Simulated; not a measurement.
Relaxed bulk ZnSe:

```
Zn Se
1.0
     0.00000    2.78376    2.78376
     2.78376    0.00000    2.78376
     2.78376    2.78376    0.00000
Zn Se
1 1
Direct
  0.00000 0.00000 0.00000
  0.25000 0.25000 0.25000
```

Miller indices refer to the conventional cell of F-43m (No. 216), a = 5.568 Å, b = 5.568 Å, c = 5.568 Å, α = 90.00°, β = 90.00°, γ = 90.00°. The bulk's gap is 1.25 eV.

The (110) slab of 6 planes, 9.8 Å thick with 15 Å of vacuum as cut; outer planes ZnSe (top) and ZnSe (bottom).

The calculation used DFT LDA, scalar-relativistic, plane waves, PAW. Settings: cutoff 420 eV, Γ-centred mesh 7×5×1 on the computed 12-atom cell, Gaussian smearing of 0.05 eV; no spin polarisation. A dipole correction removes the field between periodic images along c.

Results for the relaxed slab:

```yaml
Surface_energy_mean_of_both_faces: 0.52 J/m²
Gap_of_the_slab_on_the_mesh: 1.69 eV
Bulk_valence_band_top_under_the_vacuum_level: 5.85 eV
Bulk_conduction_band_bottom_under_the_vacuum_level: 4.60 eV
```

Relaxation lowers the energy by 0.378 J/m² a face; the largest move is 0.587 Å.

| plane (bottom to top) | atoms | spacing to next, bulk (Å) | relaxed (Å) | change (%) | rumpling (Å) |
| --- | --- | --- | --- | --- | --- |
| 1 | ZnSe | 1.968 | 1.777 | -9.7 | 0.667 |
| 2 | ZnSe | 1.968 | 2.004 | +1.8 | 0.143 |
| 3 | ZnSe | 1.968 | 1.963 | -0.3 | 0.084 |
| 4 | ZnSe | 1.968 | 2.004 | +1.8 | 0.084 |
| 5 | ZnSe | 1.968 | 1.777 | -9.7 | 0.143 |
| 6 | ZnSe |  |  |  | 0.667 |

An odd mesh misses points on the zone edge, so a gap read on it can be too wide.

Wall time of the runs, where recorded: LDA cell relaxation (2 atoms), 3.8 s on 4 threads of Arm Neoverse V1; LDA single point (2 runs, 2 to 12 atoms), 3.7 to 39 s each on 4 threads of Arm Neoverse V2; LDA relaxation (12 atoms), 2.5 min on 4 threads of Arm Neoverse V2. Launch command: `dft run input.yaml --threads 4 --pin off --max-ram 8192MiB --backend cpu --events-out ev --progress --plain --runs-dir out`. This isn't a like-for-like benchmark. The hosts were shared with other jobs. The program was a development build.
